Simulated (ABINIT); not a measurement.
# HfS2 (P-3m1) in ABINIT: settings compared

One crystal, HfS2, is run at these levels: LDA-VWN, PBE; tasks: band structure, equation of state.

Program: ABINIT 10.8.3 (patched build). These are calculated values, not measurements. Logs are shortened: lines on timing, memory, paths and dates and some standing lists are left out, and cuts for length are marked. The log counts tension as positive stress, the text compression.

**The experiment to reproduce.**

“Stress-Tuned Optical Transitions in Layered 1T-MX2 (M=Hf, Zr, Sn; X=S, Se) Crystals”, 2022, pmc:9565717 quotes, for a bulk crystal of HfS2: band gap 1.96 eV (indirect).

The results are compared with them further down.

### Step 1. The structure

It takes space group P-3m1 (No. 164, trigonal). The conventional cell has a = 3.640 Å, b = 3.640 Å, c = 6.056 Å, α = 90.00°, β = 90.00°, γ = 120.00°. Hf (site symmetry -3m) is surrounded by 6 S at 2.54 Å. S (site symmetry 3m) has 3 Hf at 2.54 Å as nearest neighbours.

The cell is a database's computed one.

### Step 2. Band structure, LDA-VWN

run.abi

```
# Datasets: ground state, then fixed potential
ndtset 2

# Pseudopotentials
pp_dirpath "./"
pseudos "Hf.upf, S.upf"

# Structure
acell 6.8779684858 6.8779684858 11.4433545989
rprim
     1.0000000000     0.0000000000     0.0000000000
    -0.5000000000     0.8660254038     0.0000000000
     0.0000000000     0.0000000000     1.0000000000
ntypat 2
znucl 72 16
natom 3
typat 1 2 2
xred
     0.0000000000     0.0000000000     0.0000000000
     0.3333333333     0.6666666667     0.2360479500
     0.6666666667     0.3333333333     0.7639520500

# Plane-wave basis
ecut 29.0

# Exchange and correlation
ixc -1007

# Bands and occupations
occopt 3
tsmear 0.05 eV

# SCF cycle
nstep 100

# Output
iomode 3
prtwf 0
prteig 0
prtebands 0
enunit 1
prtden1 1

# Dataset 1
kptopt1 1
ngkpt1 8 8 5
nshiftk1 1
shiftk1 0.0 0.0 0.0
nband1 16
tolvrs1 1.0e-10

# Dataset 2: bands along G-M-K-G-A-L-H-A
iscf2 -2
getden2 1
nband2 22
nbdbuf2 4
tolwfr2 1.0e-11
kptopt2 -7
ndivsm2 8
prteig2 1
prtvol2 -3
kptbounds2
     0.0000000000     0.0000000000     0.0000000000
     0.5000000000     0.0000000000     0.0000000000
     0.3333333333     0.3333333333     0.0000000000
     0.0000000000     0.0000000000     0.0000000000
     0.0000000000     0.0000000000     0.5000000000
     0.5000000000     0.0000000000     0.5000000000
     0.3333333333     0.3333333333     0.5000000000
     0.0000000000     0.0000000000     0.5000000000
```

Potentials or basis: PseudoDojo NC SR LDA v0.4.1 standard.

Command:

```console
> abinit run.abi > log 2>&1
```

run.abo:

```text
.Version 10.8.3 of ABINIT
 DATASET    1 : space group P-3 m 1 (#164); Bravais hP (primitive hexag.)
================================================================================
 Values of the parameters that define the memory need for DATASET  1.
     intxc =       0    ionmov =       0      iscf =       7    lmnmax =       8
     lnmax =       8     mgfft =      60  mpssoang =       4    mqgrid =    3001
     natom =       3  nloc_mem =       1    nspden =       1   nspinor =       1
    nsppol =       1      nsym =      12    n1xccc =    2501    ntypat =       2
    occopt =       3   xclevel =       1
       mpw =        3532          nfft =       77760          nkpt =          40
================================================================================
================================================================================

 DATASET    2 : space group P-3 m 1 (#164); Bravais hP (primitive hexag.)
================================================================================
 Values of the parameters that define the memory need for DATASET  2.
     intxc =       0    ionmov =       0      iscf =      -2    lmnmax =       8
     lnmax =       8     mgfft =      60  mpssoang =       4    mqgrid =    3001
     natom =       3  nloc_mem =       1    nspden =       1   nspinor =       1
    nsppol =       1      nsym =      12    n1xccc =    2501    ntypat =       2
    occopt =       3   xclevel =       1
       mpw =        3544          nfft =       77760          nkpt =          93
================================================================================
================================================================================

--------------------------------------------------------------------------------
------------- Echo of variables that govern the present computation ------------
--------------------------------------------------------------------------------
 -outvars: echo values of preprocessed input variables --------
            acell      6.8779684858E+00  6.8779684858E+00  1.1443354599E+01 Bohr
              amu      1.78490000E+02  3.20660000E+01
             ecut      2.90000000E+01 Hartree
           enunit           1
           getden1          0
           getden2          1
             iscf1          7
             iscf2         -2
              ixc       -1007
           jdtset        1    2
           kptopt1          1
           kptopt2         -7
         kptrlatt        8    0    0      0    8    0      0    0    5
          kptrlen1     5.50237479E+01
          kptrlen2     3.00000000E+01
            natom           3
            nband1         16
[... 1012 lines left out ...]

 ----iterations are completed or convergence reached----

 Mean square residual over all n,k,spin=   52.309E-13; max=  99.966E-13
 reduced coordinates (array xred) for    3 atoms
       0.000000000000      0.000000000000      0.000000000000
       0.333333333333      0.666666666667      0.236047950000
       0.666666666667      0.333333333333      0.763952050000

 cartesian coordinates (angstrom) at end:
    1      0.00000000000000     0.00000000000000     0.00000000000000
    2      0.00000000000000     2.10136109269176     1.42940310617541
    3      1.81983208876259     1.05068054634588     4.62615935973634
 length scales=  6.877968485800  6.877968485800 11.443354598900 bohr
              =  3.639664177525  3.639664177525  6.055562465912 angstroms
 Eigenvalues (   eV  ) for nkpt=  93  k points:
 kpt#   1, nband= 22, wtk=  1.00000, kpt=  0.0000  0.0000  0.0000 (reduced coord)
 -57.78501  -26.43994  -26.33649  -26.33649   -8.77625   -7.09173   -0.41484    1.42083
   1.42083    4.13311    4.16806    4.16806    6.08368    6.08368    6.74854    9.40303
   9.70726    9.70726    9.93776   13.67554   13.67554   15.55810
 kpt#   2, nband= 22, wtk=  1.00000, kpt=  0.0333  0.0000  0.0000 (reduced coord)
 -57.78494  -26.43953  -26.33864  -26.33697   -8.76297   -7.09393   -0.39889    1.40219
   1.42834    4.06686    4.12861    4.14417    6.10259    6.13017    6.76848    9.45779
   9.55281    9.70108   10.14589   13.64965   13.72147   15.50518
 kpt#   3, nband= 22, wtk=  1.00000, kpt=  0.0667  0.0000  0.0000 (reduced coord)
 -57.78473  -26.43832  -26.34499  -26.33840   -8.72349   -7.10044   -0.35143    1.35018
   1.45031    3.79860    4.02238    4.17041    6.12835    6.25683    6.83187    9.35399
   9.64338    9.68581   10.47860   13.58162   13.85602   15.34044
 kpt#   4, nband= 22, wtk=  1.00000, kpt=  0.1000  0.0000  0.0000 (reduced coord)
 -57.78441  -26.43637  -26.35523  -26.34070   -8.65891   -7.11094   -0.27363    1.27483
   1.48513    3.42806    3.87499    4.19453    6.12011    6.43613    6.93607    9.22186
   9.67012    9.91391   10.85193   13.49553   14.07040   15.04219
 kpt#   5, nband= 22, wtk=  1.00000, kpt=  0.1333  0.0000  0.0000 (reduced coord)
[... 341 lines left out ...]
   1.50138    2.90648    3.45412    3.78773    6.19794    6.27401    7.31580    9.40787
   9.90416   10.99154   11.57574   13.14957   13.44081   14.23457
 kpt#  91, nband= 22, wtk=  1.00000, kpt=  0.0370  0.0370  0.5000 (reduced coord)
 -57.78476  -26.43859  -26.34434  -26.33828   -8.56307   -7.37938    0.56182    1.26199
   1.47262    2.72487    3.76090    3.94098    6.12215    6.18484    7.14710    9.64068
   9.97679   10.68982   11.46289   13.05175   13.60979   13.97584
 kpt#  92, nband= 22, wtk=  1.00000, kpt=  0.0185  0.0185  0.5000 (reduced coord)
 -57.78495  -26.43971  -26.33848  -26.33694   -8.59935   -7.37875    0.52864    1.39301
   1.45349    2.57889    3.98939    4.04158    6.07108    6.09419    7.03935    9.87652
  10.01845   10.43169   11.39428   12.95694   13.73891   13.83205
 kpt#  93, nband= 22, wtk=  1.00000, kpt=  0.0000  0.0000  0.5000 (reduced coord)
 -57.78501  -26.44008  -26.33649  -26.33649   -8.61156   -7.37854    0.51732    1.44682
   1.44682    2.51968    4.07680    4.07680    6.05302    6.05302    7.00319   10.03182
  10.03182   10.27310   11.37154   12.91641   13.78791   13.78791

== END DATASET(S) ==============================================================
================================================================================

 -outvars: echo values of variables after computation  --------
            acell      6.8779684858E+00  6.8779684858E+00  1.1443354599E+01 Bohr
           etotal1    -7.8746906624E+01
            fcart1     5.2198460029E-29  6.3287269392E-28 -0.0000000000E+00
                       2.0879384012E-28 -3.6164153938E-28 -6.0368025510E-03
                      -2.6099230015E-28 -2.7123115454E-28  6.0368025510E-03
            rprim      1.0000000000E+00  0.0000000000E+00  0.0000000000E+00
                      -5.0000000000E-01  8.6602540380E-01  0.0000000000E+00
                       0.0000000000E+00  0.0000000000E+00  1.0000000000E+00
           strten1     1.7899493287E-04  1.7899493271E-04  1.1646753092E-04
                       0.0000000000E+00  0.0000000000E+00  0.0000000000E+00
           xangst      0.0000000000E+00  0.0000000000E+00  0.0000000000E+00
                       1.0173469168E-16  2.1013610927E+00  1.4294031062E+00
                       1.8198320888E+00  1.0506805463E+00  4.6261593597E+00
             xred      0.0000000000E+00  0.0000000000E+00  0.0000000000E+00
                       3.3333333333E-01  6.6666666667E-01  2.3604795000E-01
                       6.6666666667E-01  3.3333333333E-01  7.6395205000E-01
 Calculation completed.
```

It took 3.7 min on 1 thread of Arm Neoverse V2, shared host; peak memory 0.17 GiB.

What came out:

- Free energy: -2142.8125 eV
- Pressure: -4.7 GPa
- Largest force: 0.310 eV/Å
- Band gap on the k mesh: 1.07 eV, indirect (least direct gap 1.78 eV)
- Band gap along the path: 1.05 eV, indirect (least direct gap 1.85 eV)
- Valence electrons inside the program's atomic spheres: Hf 8.34; S 3.92

Forces in eV/Å, atoms in the order of the input:
```
Hf   0.000  0.000  0.000
S    0.000  0.000 -0.310
S    0.000  0.000  0.310
```

Stress tensor (GPa, compression positive):
```
-5.27  0.00  0.00
 0.00 -5.27  0.00
 0.00  0.00 -3.43
```

Levels at the corners of the path, in eV from the valence-band top:
```tsv
point	band 10	band 11	band 12	band 13	band 14	band 15
Γ	-0.07	-0.03	-0.03	1.88	1.88	2.55
M	-2.43	-1.78	-1.24	1.20	3.91	3.91
K	-2.05	-2.05	-1.63	2.46	3.62	3.62
Γ	-0.07	-0.03	-0.03	1.88	1.88	2.55
A	-1.68	-0.12	-0.12	1.85	1.85	2.80
L	-2.31	-1.06	-0.90	1.05	3.90	3.95
H	-2.06	-1.77	-1.77	2.63	3.31	3.31
A	-1.68	-0.12	-0.12	1.85	1.85	2.80
```

Caveat: spin-orbit coupling is left out, which moves the levels of the heavy elements.

### Step 3. Equation of state, PBE

run.abi

```
# Datasets: one volume each
ndtset 7
getwfk -1
scalecart1 3*0.9795861087
scalecart2 3*0.9864848297
scalecart3 3*0.9932883884
scalecart4 3*1.0000000000
scalecart5 3*1.0066227096
scalecart6 3*1.0131594038
scalecart7 3*1.0196128224

# Pseudopotentials
pp_dirpath "./"
pseudos "Hf.upf, S.upf"

# Structure
acell 3.63966418 3.63966418 6.05556247 Angstrom
rprim
     1.0000000000     0.0000000000     0.0000000000
    -0.5000000000     0.8660254038     0.0000000000
     0.0000000000     0.0000000000     1.0000000000
ntypat 2
znucl 72 16
natom 3
typat 1 2 2
xred
     0.0000000000     0.0000000000     0.0000000000
     0.3333333333     0.6666666667     0.2360479500
     0.6666666667     0.3333333333     0.7639520500

# Plane-wave basis
ecut 29.0

# k points
kptopt 1
ngkpt 8 8 5
nshiftk 1
shiftk 0.0 0.0 0.0

# Exchange and correlation
ixc 11

# Bands and occupations
nband 16
occopt 3
tsmear 0.00183747

# SCF cycle
nstep 100
tolvrs 1.0e-10

# Output
iomode 3
prtwf 1
prtden 0
prteig 0
prtebands 0
```

Potentials or basis: PseudoDojo NC SR PBE v0.4.1 standard.

Command:

```console
> abinit run.abi > log 2>&1
```

run.abo:

```text
.Version 10.8.3 of ABINIT
 DATASET    1 : space group P-3 m 1 (#164); Bravais hP (primitive hexag.)
================================================================================
 Values of the parameters that define the memory need for DATASET  1.
     intxc =       0    ionmov =       0      iscf =       7    lmnmax =       8
     lnmax =       8     mgfft =      60  mpssoang =       4    mqgrid =    3001
     natom =       3  nloc_mem =       1    nspden =       1   nspinor =       1
    nsppol =       1      nsym =      12    n1xccc =    2501    ntypat =       2
    occopt =       3   xclevel =       2
       mpw =        3300          nfft =       77760          nkpt =          40
================================================================================
================================================================================
[... 61 lines left out ...]
 DATASET    7 : space group P-3 m 1 (#164); Bravais hP (primitive hexag.)
================================================================================
 Values of the parameters that define the memory need for DATASET  7.
[... 1296 lines left out ...]
            fcart4    -1.0439691999E-28 -1.8082076957E-28 -0.0000000000E+00
[... 52 lines left out ...]
           xangst3     0.0000000000E+00  0.0000000000E+00  0.0000000000E+00
                       8.9772618987E-17  2.0872575746E+00  1.4198095087E+00
                       1.8076180838E+00  1.0436287873E+00  4.5951103780E+00
           xangst4     0.0000000000E+00  0.0000000000E+00  0.0000000000E+00
                      -5.4933234290E-17  2.1013610941E+00  1.4294031071E+00
                       1.8198320900E+00  1.0506805471E+00  4.6261593629E+00
           xangst5     0.0000000000E+00  0.0000000000E+00  0.0000000000E+00
                       2.5630837399E-17  2.1152777984E+00  1.4388696288E+00
                       1.8318843095E+00  1.0576388992E+00  4.6567970729E+00
           xangst6     0.0000000000E+00  0.0000000000E+00  0.0000000000E+00
                      -3.0323545607E-16  2.1290137533E+00  1.4482131998E+00
                       1.8437799953E+00  1.0645068766E+00  4.6870368620E+00
           xangst7     0.0000000000E+00  0.0000000000E+00  0.0000000000E+00
                       3.0005083573E-17  2.1425747161E+00  1.4574377364E+00
                       1.8555241336E+00  1.0712873580E+00  4.7168914048E+00
             xred      0.0000000000E+00  0.0000000000E+00  0.0000000000E+00
                       3.3333333333E-01  6.6666666667E-01  2.3604795000E-01
                       6.6666666667E-01  3.3333333333E-01  7.6395205000E-01
 Calculation completed.
```

It took 9 min on 1 thread of Arm Neoverse V2, shared host; peak memory 0.14 GiB.

What came out:

```yaml
Equilibrium_volume: 23.59 Å³/atom
Bulk_modulus_at_fixed_shape_and_positions: 91 GPa
Pressure_derivative_of_the_bulk_modulus: 4.0
```

Energy against volume, from the lowest point:
```
volume (Å³/atom)  energy (meV/atom)
          21.768              45.63
          22.231              24.46
          22.694              10.23
          23.157               2.27
          23.620               0.00
          24.084               2.88
          24.547              10.41
```

Caveat: pressures at fixed basis lie under the slope of the energies; the cell was scaled at fixed shape and fractional positions, which overstates the stiffness of a crystal with free parameters, most of all of layers and chains; this functional lacks dispersion, which binds the layers, so the pressure and a relaxed spacing across them are unreliable. Spin-orbit coupling is left out, which matters for the levels of Hf.

### Step 4. Against experiment

Step 2. Against the measured gap of HfS2, 1.96 eV (indirect; quoted in “Stress-Tuned Optical Transitions in Layered 1T-MX2 (M=Hf, Zr, Sn; X=S, Se) Crystals”, 2022, pmc:9565717), the calculated 1.05 eV is off by -0.91 eV. Spin-orbit coupling on Hf is left out. The value is that of LDA-VWN, without temperature or zero-point motion. Semilocal functionals fall short of measured gaps as a rule. The cell is a database's relaxed one, not the measured one, which moves gaps too.
